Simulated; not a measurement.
**BaIrO3: from BaO and IrO2**

Aim: the energy of forming BaIrO3 from BaO and IrO2. Each solid is relaxed by PAW and solved again at that cell by the other methods. The runs shown use PAW, LAPW and norm-conserving. Its runs: product relaxed (PAW); product (LAPW and norm-conserving); reactant 1 relaxed (PAW); reactant 1 (LAPW and norm-conserving); reactant 2 relaxed (PAW); reactant 2 (LAPW and norm-conserving).

A COD entry behind a cell of this session may itself be a prediction, so a difference from it is no test against experiment.

Method: DFT PBE, with the methods named in each step.

**1. Starting point**

The structure is cubic, space group Pm-3m (No. 221). The conventional cell has a = 4.101 Å, b = 4.101 Å, c = 4.101 Å, α = 90.00°, β = 90.00°, γ = 90.00°. Ba (site symmetry m-3m) has 12 O at 2.90 Å as nearest neighbours. Ir (site symmetry m-3m) is surrounded by 6 O at 2.05 Å. O (site symmetry 4/mmm) has 2 Ir at 2.05 Å and 4 Ba at 2.90 Å as nearest neighbours.

Coordinates:

```cif
data_structure
_symmetry_space_group_name_H-M 'P 1'
_symmetry_Int_Tables_number 1
_cell_length_a 4.1009
_cell_length_b 4.1009
_cell_length_c 4.1009
_cell_angle_alpha 90.000
_cell_angle_beta 90.000
_cell_angle_gamma 90.000
_cell_volume 68.97
loop_
_atom_site_label
_atom_site_type_symbol
_atom_site_fract_x
_atom_site_fract_y
_atom_site_fract_z
_atom_site_occupancy
Ba1 Ba 0.50000 0.50000 0.50000 1
Ir1 Ir 0.00000 0.00000 0.00000 1
O1 O 0.50000 0.00000 0.00000 1
O2 O 0.00000 0.50000 0.00000 1
O3 O 0.00000 0.00000 0.50000 1
```

Atoms are numbered in the order of the input: Ba1, Ir2, O3, O4, O5.

**2. Product relaxed, PAW**

input.yaml

```yaml
crystal:
  lattice:
    - [4.1009, 0.0, 0.0]
    - [0.0, 4.1009, 0.0]
    - [0.0, 0.0, 4.1009]
  atoms:
    - { symbol: Ba, position: [0.5, 0.5, 0.5] }
    - { symbol: Ir, position: [0.0, 0.0, 0.0] }
    - { symbol: O, position: [0.5, 0.0, 0.0] }
    - { symbol: O, position: [0.0, 0.5, 0.0] }
    - { symbol: O, position: [0.0, 0.0, 0.5] }
kpoints:
  mp_grid: { grid: [8, 8, 8] }
scf:
  occupations: { method: fermi_dirac, width: 0.05 }
hamiltonian:
  xc: pbe
  pseudopotentials: { kind: paw }
output:
  forces: true
  stress: true
  eigenvalues: true
  write_density: true
  write_potential: true
  elf: true
  volumetric_format: npy
relax:
  f_tol: 0.005
  max_steps: 50
  cell: {}
```

Command:

```
$ dft run input.yaml --threads 2 --pin off --max-ram 5120MiB --backend cpu --events-out ev --progress --plain --runs-dir out
```

What it wrote, shortened:

```text
[...]
Pseudopotentials: kind: paw
Pseudopotential: Ba, paw, valence charge 10, recommended cutoff 420 eV (normal)
Pseudopotential: Ir, paw, valence charge 17, recommended cutoff 420 eV (normal)
Pseudopotential: O, paw, valence charge 6, recommended cutoff 420 eV (normal)
Functional definition: PBE
[...]
Crystal: 5 atoms, lattice volume = 68.966 Å³
Basis set: ecut = 420 eV, 1357 PW (Γ), exchange–correlation on 60×60×60 points (8 copies of the dense FFT grid, shifted against one another)
Bands: 28, of which v1, the nominal top of the filled ones, is band 23 counted from 1 (22 counted from 0)
Symmetry: 48 space group operations
Space group: Pm-3m (ITA 221), of the structure as read, at distance tolerance 4.1e-5 Å
[...]
relax step   1: F+E_penalty+E_count = -19587.12522137 eV  Δ(F+E_penalty+E_count) = +0.000e0 eV  max|allowed force component| = 1.132e-28 eV/Å  Δτ_max = 0.0000 Å  P = -4.466 GPa  Ω = 68.966 Å³  (7 SCF iters, dr2 threshold 1.00e-7 eV, accepted)
[...]
relax step   3: F+E_penalty+E_count = -19587.16127222 eV  Δ(F+E_penalty+E_count) = +4.118e-4 eV  max|allowed force component| = 1.260e-29 eV/Å  Δτ_max = 0.0000 Å  P = -0.045 GPa  Ω = 66.949 Å³  energy of the carried Pulay correction = +6.837e-3 eV  (6 SCF iters, dr2 threshold 5.00e-7 eV, accepted)
[...]
relax step   4: F+E_penalty+E_count = -19587.15540836 eV  Δ(F+E_penalty+E_count) = +5.864e-3 eV  max|allowed force component| = 2.459e-29 eV/Å  Δτ_max = 0.0000 Å  P = -0.197 GPa  Ω = 66.949 Å³  stress off target by 1.97e-1 GPa  SCF on the basis re-selected at this cell (its energy is not [...]
```

**3. The log goes on: product relaxed, PAW files**

The log, continued, shortened:

```text
[...]
Crystal: 5 atoms, lattice volume = 66.867 Å³
[...]
SCF iter   1: F=—  HF=-19587.155937 eV  |F-HF|=—  |Δ(HF+E_count)|=         —  Δρ=2.23e-4  dr2=2.77e-5  ethr=6.07e-8  ⟨swp⟩=2.1  Hψ=4924  notcnv=0
[...]
    - [2.5679065925163148e-34, 4.058862856460533, 0.0]
    - [-1.925929944387236e-34, 0.0, 4.058862856460533]
  atoms:
    - { symbol: Ba, position: [0.5, 0.5, 0.5] }
    - { symbol: Ir, position: [1.8097467627917785e-46, -3.5066148694413036e-34, -1.2210533920375771e-34] }
    - { symbol: O, position: [0.5, 2.1290161707320516e-34, -5.948721653516511e-35] }
    - { symbol: O, position: [-1.2523624533717251e-34, 0.5, 6.57490288020201e-35] }
    - { symbol: O, position: [-3.1309061334293935e-34, 1.1897443307028414e-34, 0.5] }
```

Run time: 16 s. Hardware: 2 threads of Arm Neoverse V1, shared host; peak memory 0.4 GiB.

Relaxation path:

| step | energy from step 1 (eV/cell) | largest force component (eV/Å) | pressure (GPa) | volume (Å³) |
| --- | --- | --- | --- | --- |
| 1 | 0.0000 | 0.0000 | -4.47 | 68.97 |
| 2 | -0.0365 | 0.0000 | 0.75 | 66.62 |
| 3 | -0.0361 | 0.0000 | -0.05 | 66.95 |
| 4 | -0.0302 | 0.0000 | -0.20 | 66.95 |
| 5 | -0.0305 | 0.0000 | 0.00 | 66.87 |
| 6 | -0.0301 | 0.0000 | -0.01 | 66.87 |

Step 1 is the start. Steps 4, 6 repeat the geometry before on a plane-wave basis chosen anew for that cell, so the energy can jump there without any move; the table keeps such jumps.

| input's cell | before | after | change |
| --- | --- | --- | --- |
| a (Å) | 4.101 | 4.059 | -1.0 % |
| b (Å) | 4.101 | 4.059 | -1.0 % |
| c (Å) | 4.101 | 4.059 | -1.0 % |
| volume (Å³/atom) | 13.79 | 13.37 | -3.0 % |

This run gives: pressure -0.01 GPa; no gap.

**4. Product, LAPW**

input.yaml

```yaml
crystal:
  lattice:
    - [4.0588628565, 0.0, 0.0]
    - [0.0, 4.0588628565, 0.0]
    - [0.0, 0.0, 4.0588628565]
  atoms:
    - { symbol: Ba, position: [0.5, 0.5, 0.5] }
    - { symbol: Ir, position: [0.0, 0.0, 0.0] }
    - { symbol: O, position: [0.5, 0.0, 0.0] }
    - { symbol: O, position: [0.0, 0.5, 0.0] }
    - { symbol: O, position: [0.0, 0.0, 0.5] }
kpoints:
  mp_grid: { grid: [8, 8, 8] }
scf:
  occupations: { method: fermi_dirac, width: 0.05 }
hamiltonian:
  xc: pbe
  pseudopotentials: { kind: all_electron, lapw: { basis_error: 0.0005 } }
output:
  forces: true
  stress: true
  eigenvalues: true
```

Command:

```
$ dft run input.yaml --threads 2 --pin off --max-ram 5120MiB --backend cpu --events-out ev --progress --plain --runs-dir out
```

What it wrote, shortened:

```text
LAPW: plane waves up to 11.068 Å⁻¹, error target 5.0e-4 eV per atom; small_component_spin mean_spin; O in spheres of 0.884 Å, 8 of its electrons in bands, Dirac shells []; Ba in spheres of 1.146 Å, 28 of its electrons in bands, Dirac shells []; Ir in spheres of 1.146 Å, 49 of its [...]
Pseudopotentials: kind: all_electron
Pseudopotential: Ba, LAPW, valence charge 28, Koelling and Harmon's equation, gaussian nucleus
[...]
  atom   2  Ir    -0.00000000     0.00000000    -0.00000000
  atom   3  O      0.00000000    -0.00000000    -0.00000000
  atom   4  O      0.00000000     0.00000000     0.00000000
  atom   5  O      0.00000000    -0.00000000    -0.00000000
[...]
--- Stress (GPa, compression-positive) ---
        0.057133       0.000000       0.000000
        0.000000       0.057133       0.000000
        0.000000       0.000000       0.057133
  P = ⅓ Tr σ = 0.0571 GPa (0.571 kbar)
--- Band table (eV; the first three rows and the last of 35) ---
[...]
```

It took 73 s on 2 threads of Arm Neoverse V1, shared host; peak memory 0.85 GiB.

Read from it: pressure 0.06 GPa; no gap.

**5. Product, norm-conserving**

input.yaml, as its differences from that of step 4:

```diff
@@ -17,3 +17,3 @@
   xc: pbe
-  pseudopotentials: { kind: all_electron, lapw: { basis_error: 0.0005 } }
+  pseudopotentials: { kind: nc }
 output:
```

Command:

```
$ dft run input.yaml --threads 2 --pin off --max-ram 5120MiB --backend cpu --events-out ev --progress --plain --runs-dir out
```

What it wrote, shortened:

```text
[...]
Pseudopotentials: kind: nc
Pseudopotential: Ba, nc, valence charge 10, recommended cutoff 770 eV (normal), Ba.nc.paw
Pseudopotential: Ir, nc, valence charge 17, recommended cutoff 925.187132 eV (normal), Ir.nc.paw
Pseudopotential: O, nc, valence charge 6, recommended cutoff 1240 eV (normal), O.nc.paw
[... 1 set-up line as earlier in the session ...]
[...]
Crystal: 5 atoms, lattice volume = 66.867 Å³
[...]
  atom   3  O     -0.00000000    -0.00000000     0.00000000
  atom   4  O      0.00000000    -0.00000000     0.00000000
  atom   5  O      0.00000000     0.00000000     0.00000000
[...]
--- Stress (GPa, compression-positive) ---
        0.035603       0.000000       0.000000
        0.000000       0.035603       0.000000
        0.000000       0.000000       0.035603
  P = ⅓ Tr σ = 0.0356 GPa (0.356 kbar)
--- Band table (eV; the first three rows and the last of 35) ---
[... band rows left out ...]
[...]
```

Run time: 14 s. Hardware: 2 threads of Arm Neoverse V1, shared host; peak memory 0.53 GiB.

This run gives: pressure 0.04 GPa; no gap.

**6. Reactant 1 relaxed, PAW**

input.yaml

```yaml
crystal:
  lattice:
    - [0.0, 2.75, 2.75]
    - [2.75, 0.0, 2.75]
    - [2.75, 2.75, 0.0]
  atoms:
    - { symbol: Ba, position: [0.0, 0.0, 0.0] }
    - { symbol: O, position: [0.5, 0.5, 0.5] }
kpoints:
  mp_grid: { grid: [9, 9, 9] }
scf:
  occupations: { method: fermi_dirac, width: 0.02 }
hamiltonian:
  xc: pbe
  pseudopotentials: { kind: paw }
output:
  forces: true
  stress: true
  eigenvalues: true
relax:
  f_tol: 0.005
  max_steps: 50
  cell: {}
```

Command:

```
$ dft run input.yaml --threads 2 --pin off --max-ram 5120MiB --backend cpu --events-out ev --progress --plain --runs-dir out
```

What it wrote, shortened:

```text
[...]
[... 4 set-up lines as earlier in the session ...]
[...]
Crystal: 2 atoms, lattice volume = 41.594 Å³
Basis set: ecut = 420 eV, 869 PW (Γ), exchange–correlation on 54×54×54 points (8 copies of the dense FFT grid, shifted against one another)
[...]
relax step   4: F+E_penalty+E_count = -6519.54277296 eV  Δ(F+E_penalty+E_count) = -4.718e-4 eV  max|allowed force component| = 7.543e-30 eV/Å  Δτ_max = 0.0000 Å  P = -0.017 GPa  Ω = 43.209 Å³  energy of the carried Pulay correction = -2.828e-3 eV  (6 SCF iters, dr2 threshold 2.00e-7 eV, accepted)
[...]
SCF iter   4: F=—  HF=-6519.546281 eV  |F-HF|=—  |Δ(HF+E_count)|=   2.29e-6  Δρ=2.18e-6  dr2=1.09e-9  ethr=3.80e-10  ⟨swp⟩=2.0  Hψ=666  notcnv=0
[...]
```

**7. The log goes on: reactant 1 relaxed, PAW files**

Output, continued:

```text
SCF iter   5: F=-6519.546281 eV  HF=-6519.546281 eV  |F-HF|=9.09e-12  |Δ(HF+E_count)|=   3.49e-9  Δρ=2.09e-7  dr2=1.25e-11  ethr=6.84e-12  ⟨swp⟩=2.5  Hψ=649  notcnv=0
SCF iter   6: F=-6519.546281 eV  HF=-6519.546281 eV  |F-HF|=2.73e-12  |Δ(HF+E_count)|=  1.18e-11  Δρ=2.26e-8  dr2=1.55e-13  ethr=1.00e-12  ⟨swp⟩=4.6  Hψ=1892  notcnv=0
SCF 5 converged in 6 iterations: F = -6519.546281 eV  dr2 = 1.55e-13
relax step   5: F+E_penalty+E_count = -6519.54628120 eV  Δ(F+E_penalty+E_count) = -3.508e-3 eV  max|allowed force component| = 7.560e-30 eV/Å  Δτ_max = 0.0000 Å  P = +0.125 GPa  Ω = 43.209 Å³  stress off target by 1.25e-1 GPa  SCF on the basis re-selected at this cell (its energy is not comparable with the rows above)  (6 SCF iters)
basis re-selected at this cell: Δ(F+E_penalty+E_count) = -3.508e-3 eV, ΔP = +0.142 GPa vs the last step (what re-selecting the basis moved, of the pressure what is left beyond the Pulay correction that the steps carried, after the strain that the cell walked since its last selection, with what the two solves' SCF thresholds leave and, on support functions, any second-order correction that the steps lacked; it is no measure of the basis error at this ecutwfc). This SCF's stress stands 1.25e-1 GPa from its target on what of the cell is left free (relax.cell.stress_tol is 5.00e-2 GPa) and its largest allowed force component is 7.56e-30 eV/Å (relax.f_tol is 5.00e-3 eV/Å): not within both, so this SCF does not close the relaxation
Crystal: 2 atoms, lattice volume = 43.280 Å³
iter 1 solved again at ethr=4.40e-9 eV; its pass at ethr=3.10e-3 eV (dr2=7.04e-7 eV) is discarded
SCF iter   1: F=—  HF=-6519.546187 eV  |F-HF|=—  |Δ(HF+E_count)|=         —  Δρ=5.14e-5  dr2=5.66e-7  ethr=4.40e-9  ⟨swp⟩=2.5  Hψ=3673  notcnv=0
preconditioner: auto → none  [insulator: Δε(μ)=2.179 eV  Ē_g=13.218 eV  σ=0.020 eV  W_gap=1.00  n_scr=14 (ndim 8)  ℏωp=21.1 eV  f_vac=0.000  D(μ)=0.00/eV (n_scr^D=0)  ε∞_Penn≈3.6]
SCF iter   2: F=—  HF=-6519.546187 eV  |F-HF|=—  |Δ(HF+E_count)|=   5.61e-8  Δρ=2.30e-5  dr2=1.32e-7  ethr=3.54e-9  ⟨swp⟩=2.3  Hψ=582  notcnv=0
iter 3 did not close the SCF: its close was put off for the readings that it lacked (scf_convergence_deferred on its scf_iter line)
SCF iter   3: F=-6519.546187 eV  HF=-6519.546187 eV  |F-HF|=2.20e-9  |Δ(HF+E_count)|=   2.49e-7  Δρ=4.06e-6  dr2=9.29e-9  ethr=8.24e-10  ⟨swp⟩=2.1  Hψ=652  notcnv=0
iter 4 did not close the SCF: its close was put off for the readings that it lacked (scf_convergence_deferred on its scf_iter line)
SCF iter   4: F=-6519.546187 eV  HF=-6519.546187 eV  |F-HF|=2.91e-11  |Δ(HF+E_count)|=   3.26e-9  Δρ=8.54e-7  dr2=1.44e-10  ethr=5.81e-11  ⟨swp⟩=2.4  Hψ=614  notcnv=0
iter 5 did not close the SCF: its close was put off for the readings that it lacked (scf_convergence_deferred on its scf_iter line)
SCF iter   5: F=-6519.546187 eV  HF=-6519.546187 eV  |F-HF|=1.82e-12  |Δ(HF+E_count)|=  3.18e-11  Δρ=6.38e-8  dr2=1.27e-12  ethr=1.00e-12  ⟨swp⟩=2.4  Hψ=688  notcnv=0
SCF iter   6: F=-6519.546187 eV  HF=-6519.546187 eV  |F-HF|=1.82e-12  |Δ(HF+E_count)|=  2.73e-12  Δρ=1.29e-8  dr2=3.87e-14  ethr=1.00e-12  ⟨swp⟩=1.1  Hψ=983  notcnv=0
SCF 6 converged in 6 iterations: F = -6519.546187 eV  dr2 = 3.87e-14
relax step   6: F+E_penalty+E_count = -6519.54618718 eV  Δ(F+E_penalty+E_count) = +9.402e-5 eV  max|allowed force component| = 7.691e-30 eV/Å  Δτ_max = 0.0000 Å  P = +0.009 GPa  Ω = 43.280 Å³  energy of the carried Pulay correction = -1.235e-4 eV  (6 SCF iters, dr2 threshold 3.89e-8 eV, accepted)
iter 1 solved again at ethr=8.67e-6 eV; its pass at ethr=3.10e-3 eV (dr2=1.39e-3 eV) is discarded
SCF iter   1: F=—  HF=-6519.546363 eV  |F-HF|=—  |Δ(HF+E_count)|=         —  Δρ=1.78e-5  dr2=7.03e-8  ethr=8.67e-6  ⟨swp⟩=2.1  Hψ=4285  notcnv=0
eigensolver tolerance schedule: the retry pair's looser diagonalisation over-reported the residual by 19731.78 of it (diagonalisation noise at an unbounded share of the residual, at the tolerance the schedule requests for it); recorded, not acted on — ethr = c·dr2/N_el stays at c = 1.0e-1
preconditioner: auto → none  [insulator: Δε(μ)=2.178 eV  Ē_g=13.218 eV  σ=0.020 eV  W_gap=1.00  n_scr=14 (ndim 8)  ℏωp=21.1 eV  f_vac=0.000  D(μ)=0.00/eV (n_scr^D=0)  ε∞_Penn≈3.6]
SCF iter   2: F=—  HF=-6519.546362 eV  |F-HF|=—  |Δ(HF+E_count)|=   5.31e-7  Δρ=9.95e-6  dr2=3.95e-8  ethr=4.39e-10  ⟨swp⟩=2.9  Hψ=873  notcnv=0
SCF iter   3: F=—  HF=-6519.546362 eV  |F-HF|=—  |Δ(HF+E_count)|=   3.31e-9  Δρ=5.57e-6  dr2=8.30e-9  ethr=2.47e-10  ⟨swp⟩=1.1  Hψ=428  notcnv=0
SCF iter   4: F=—  HF=-6519.546362 eV  |F-HF|=—  |Δ(HF+E_count)|=   4.31e-9  Δρ=3.06e-6  dr2=5.22e-9  ethr=5.19e-11  ⟨swp⟩=2.7  Hψ=663  notcnv=0
SCF iter   5: F=—  HF=-6519.546362 eV  |F-HF|=—  |Δ(HF+E_count)|=  8.95e-10  Δρ=1.68e-6  dr2=1.54e-9  ethr=3.26e-11  ⟨swp⟩=1.0  Hψ=420  notcnv=0
SCF iter   6: F=—  HF=-6519.546362 eV  |F-HF|=—  |Δ(HF+E_count)|=  2.89e-10  Δρ=5.93e-7  dr2=1.99e-10  ethr=9.60e-12  ⟨swp⟩=1.9  Hψ=476  notcnv=0
SCF iter   7: F=—  HF=-6519.546362 eV  |F-HF|=—  |Δ(HF+E_count)|=  4.37e-11  Δρ=1.94e-7  dr2=2.10e-11  ethr=1.24e-12  ⟨swp⟩=2.2  Hψ=514  notcnv=0
SCF iter   8: F=-6519.546362 eV  HF=-6519.546362 eV  |F-HF|=4.55e-12  |Δ(HF+E_count)|=  9.09e-13  Δρ=6.32e-8  dr2=2.14e-12  ethr=1.00e-12  ⟨swp⟩=5.1  Hψ=1675  notcnv=0
SCF 7 converged in 8 iterations: F = -6519.546362 eV  dr2 = 2.14e-12
relax step   7: F+E_penalty+E_count = -6519.54636218 eV  Δ(F+E_penalty+E_count) = -1.750e-4 eV  max|allowed force component| = 1.142e-29 eV/Å  Δτ_max = 0.0000 Å  P = +0.011 GPa  Ω = 43.280 Å³  stress off target by 1.13e-2 GPa  SCF on the basis re-selected at this cell (its energy is not comparable with the rows above)  (8 SCF iters)
basis re-selected at this cell: Δ(F+E_penalty+E_count) = -1.750e-4 eV, ΔP = +0.003 GPa vs the last step (what re-selecting the basis moved, of the pressure what is left beyond the Pulay correction that the steps carried, after the strain that the cell walked since its last selection, with what the two solves' SCF thresholds leave and, on support functions, any second-order correction that the steps lacked; it is no measure of the basis error at this ecutwfc). This SCF's stress stands 1.13e-2 GPa from its target on what of the cell is left free (relax.cell.stress_tol is 5.00e-2 GPa) and its largest allowed force component is 1.14e-29 eV/Å (relax.f_tol is 5.00e-3 eV/Å): within both
SCF converged after 8 iterations
Free energy (F): -6519.546362 eV
Harris-Foulkes:  -6519.546362 eV  (|F-HF|=4.55e-12)
Internal energy: -6519.546362 eV  (E = F + TS)
E sigma→0 (E₀):  -6519.546362 eV
Fermi energy:    9.402916 eV
--- Per-component energies (eV) ---
  E_band       = -18.406939
  E_kinetic    = 344.409535
  E_local      = -569.933814  (includes V_loc(G=0)·N_el)
  E_nonlocal   = 104.961357
  E_hartree    = 202.612818
  E_xc         = -243.808770
  E_vxc        = -232.287228  (∫ρ·V_xc dr)
  E_paw        = -5383.345838  (= ΣΔE_a)
  E_vpaw       = -70.784783  (= ΣTr[D̂ρ^β])
  E_aug_tail   = 0.002381  (compensation charges beyond the density's cutoff)
  E_ewald      = -974.444032
  E_smearing   = -0.000000  (= −TS)
  E_closure    = 0.000000  (closes the sum)
  Σ components = -6519.546362   (vs F -6519.546362, Δ=0.00e0)
--- Forces (eV/Å), atoms counted from 1 ---
  atom   1  Ba    -0.00000000    -0.00000000     0.00000000
  atom   2  O      0.00000000    -0.00000000     0.00000000
  max |Σ_I F_I| component: 2.13e-29 eV/Å
--- Stress (GPa, compression-positive) ---
        0.011345      -0.000000      -0.000000
       -0.000000       0.011345      -0.000000
       -0.000000      -0.000000       0.011345
  P = ⅓ Tr σ = 0.0113 GPa (0.113 kbar)
--- Band table (eV; the first three rows and the last of 35) ---
  k-point 0: bands = ["-17.4797", "-6.6259", "-2.0332", "-2.0332", "-2.0332", "7.9378", "7.9378", "7.9378", "11.8544", "13.0904", "13.0904", "13.0904"]
  k-point 1: bands = ["-17.4529", "-6.7047", "-2.0635", "-2.0472", "-2.0472", "7.6897", "7.7999", "7.7999", "12.3596", "12.9112", "13.2940", "13.2940"]
  k-point 2: bands = ["-17.3839", "-6.9049", "-2.1362", "-2.0820", "-2.0820", "7.1888", "7.4820", "7.4820", "12.7109", "13.6625", "13.8646", "13.8646"]
  k-point 34: bands = ["-17.1781", "-6.9853", "-3.0327", "-2.9448", "-2.1249", "7.0689", "8.0228", "8.0998", "12.4632", "13.4191", "15.2246", "17.3346"]
--- Relaxed structure (5 steps of the walk, 4 accepted, 2 SCFs on fresh bases) ---
  F+E_penalty+E_count = -6519.54636218 eV   max|allowed force component| = 1.142e-29 eV/Å   (the final SCF, on the basis selected at the relaxed cell)
  cell:  # Å, volume = 43.2796 Å³
    - [9.888206358460044e-34, 2.7866620688240684, 2.7866620688240684]
    - [2.7866620688240684, 5.063525950567951e-34, 2.7866620688240684]
    - [2.7866620688240684, 2.7866620688240684, 7.483827673315415e-35]
  atoms:
    - { symbol: Ba, position: [4.2836804972997636e-47, -4.068045080204325e-47, -5.220865194676091e-47] }
    - { symbol: O, position: [0.5, 0.5, 0.5] }
```

It took 7 s on 2 threads of Arm Neoverse V1, shared host; peak memory 0.31 GiB.

The steps of the relaxation:

| step | energy from step 1 (eV/cell) | largest force component (eV/Å) | pressure (GPa) | volume (Å³) |
| --- | --- | --- | --- | --- |
| 1 | 0.0000 | 0.0000 | 3.02 | 41.59 |
| 2x | 0.0459 | 0.0000 | -4.74 | 46.52 |
| 3 | -0.0114 | 0.0000 | -0.31 | 43.38 |
| 4 | -0.0118 | 0.0000 | -0.02 | 43.21 |
| 5 | -0.0153 | 0.0000 | 0.12 | 43.21 |
| 6 | -0.0152 | 0.0000 | 0.01 | 43.28 |
| 7 | -0.0154 | 0.0000 | 0.01 | 43.28 |

Step 1 is the start. Steps 5, 7 repeat the geometry before on a plane-wave basis chosen anew for that cell, so the energy can jump there without any move; the table keeps such jumps. 1 step was tried and not accepted (marked x).

| input's cell | before | after | change |
| --- | --- | --- | --- |
| a (Å) | 3.889 | 3.941 | +1.3 % |
| b (Å) | 3.889 | 3.941 | +1.3 % |
| c (Å) | 3.889 | 3.941 | +1.3 % |
| volume (Å³/atom) | 20.80 | 21.64 | +4.1 % |

In short: pressure 0.01 GPa; gap on the k mesh 2.18 eV (an odd mesh misses the zone boundary).

**8. Reactant 1, LAPW**

input.yaml

```yaml
crystal:
  lattice:
    - [0.0, 2.7866620688, 2.7866620688]
    - [2.7866620688, 0.0, 2.7866620688]
    - [2.7866620688, 2.7866620688, 0.0]
  atoms:
    - { symbol: Ba, position: [0.0, 0.0, 0.0] }
    - { symbol: O, position: [0.5, 0.5, 0.5] }
kpoints:
  mp_grid: { grid: [9, 9, 9] }
scf:
  occupations: { method: fermi_dirac, width: 0.02 }
hamiltonian:
  xc: pbe
  pseudopotentials: { kind: all_electron, lapw: { basis_error: 0.0005 } }
output:
  forces: true
  stress: true
  eigenvalues: true
```

Command:

```
$ dft run input.yaml --threads 2 --pin off --max-ram 5120MiB --backend cpu --events-out ev --progress --plain --runs-dir out
```

What it wrote, shortened:

```text
LAPW: plane waves up to 7.413 Å⁻¹, error target 5.0e-4 eV per atom; small_component_spin mean_spin; O in spheres of 1.320 Å, 6 of its electrons in bands, Dirac shells []; Ba in spheres of 1.467 Å, 28 of its electrons in bands, Dirac shells []
[...]
[... 2 set-up lines as earlier in the session ...]
[...]
Fermi energy:    12.096525 eV
[...]
--- Forces (eV/Å), atoms counted from 1 ---
  atom   1  Ba    -0.00000000     0.00000000    -0.00000000
  atom   2  O      0.00000000    -0.00000000    -0.00000000
[...]
--- Stress (GPa, compression-positive) ---
        0.019573       0.000000       0.000000
        0.000000       0.019573      -0.000000
        0.000000      -0.000000       0.019573
  P = ⅓ Tr σ = 0.0196 GPa (0.196 kbar)
--- Band table (eV; the first three rows and the last of 35) ---
[... band rows left out ...]
[...]
```

Wall time 5.6 s (2 threads of Arm Neoverse V1, shared host); peak memory 0.3 GiB.

This run gives: pressure 0.02 GPa; gap on the k mesh 2.18 eV (an odd mesh misses the zone boundary).

[end of part 1 of 2]
